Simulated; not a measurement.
**Settings and field gradients in RbTh3F13**

Cell: a structure deposited in the COD.

Space group Pmc2_1 (No. 26); a = 8.1760, b = 7.4453, c = 8.6490 Å.

```csv
site,Wyckoff,site symmetry,x,y,z
Rb,2b,m..,0.5000,0.8959,0.6959
Th3,2a,m..,0.0000,0.8918,0.0000
Th5,4c,1,0.7472,0.3980,0.8343
F9,2a,m..,0.0000,0.5910,0.4600
F11,2a,m..,0.0000,0.9630,0.7370
F13,2b,m..,0.5000,0.7700,0.3660
F15,4c,1,0.1970,0.8890,0.4570
F19,4c,1,0.2560,0.8270,0.1440
F23,4c,1,0.6980,0.5480,0.5960
F27,2a,m..,0.0000,0.6360,0.1790
F29,4c,1,0.8240,0.6960,0.8650
F33,2b,m..,0.5000,0.5470,0.8480
```

One atom of each set is listed.

Reference run. Computed with an electronic-structure code: DFT, PBE, plane waves and PAW, scalar-relativistic, 420 eV cutoff, Γ-centred 3×3×3 k-points, Fermi–Dirac smearing 0.02 eV.

It gives V_zz (10²¹ V/m²) Th3 -15.21 (η 0.76), F11 6.05 (η 0.22), Rb -3.37 (η 0.79), among others. Each of these runs changes the input as listed (caps on SCF iterations aside):

A. scf.mixing.algorithm: not typed → broyden; scf.mixing.beta: not typed → 0.3; scf.mixing.ndim: not typed → 4
B. hamiltonian.hubbard: not typed → {sites: [{species: Th, l: f, u_eff: 20.0}]}

(1) How does each run end, and how far do the gradients move?

Answers

(1) 

| run | Th3 V_zz (η) | F11 V_zz (η) | Rb V_zz (η) | largest change of a gradient tensor, all atoms | note |
| --- | --- | --- | --- | --- | --- |
| A | -15.21 (0.76) | 6.05 (0.22) | -3.37 (0.79) | 0.00 | converged |
| B | -15.53 (0.73) | 6.73 (0.21) | -3.41 (0.77) | 1.29 | converged |

Run B moves them most, on Th3 (V_zz from -15.21 to -15.53); against its own size the tensor moves most on F33 among sites above 0.3 (by 0.90, V_zz from 4.28 to 5.18). Run B holds an enormous U, so its numbers aren't properties of the crystal.

On the reference run: The largest force is 1.1 eV/Å, so the atoms aren't at the calculated equilibrium and relaxing them would move these values. Spin–orbit coupling is left out, which shifts gradients on Th by tens of per cent.

Time and hardware: 3 timed runs behind this (inputs of 34 atoms) took 88 s to 2.1 min of wall time each, on one thread of Intel Xeon Platinum 8559C (Emerald Rapids). Launch command: `dft run input.yaml --threads 1 --pin off --max-ram 3072MiB --backend cpu --events-out ev --progress --plain --runs-dir out`. The hosts were shared, so the times are rough. The program was a development build.
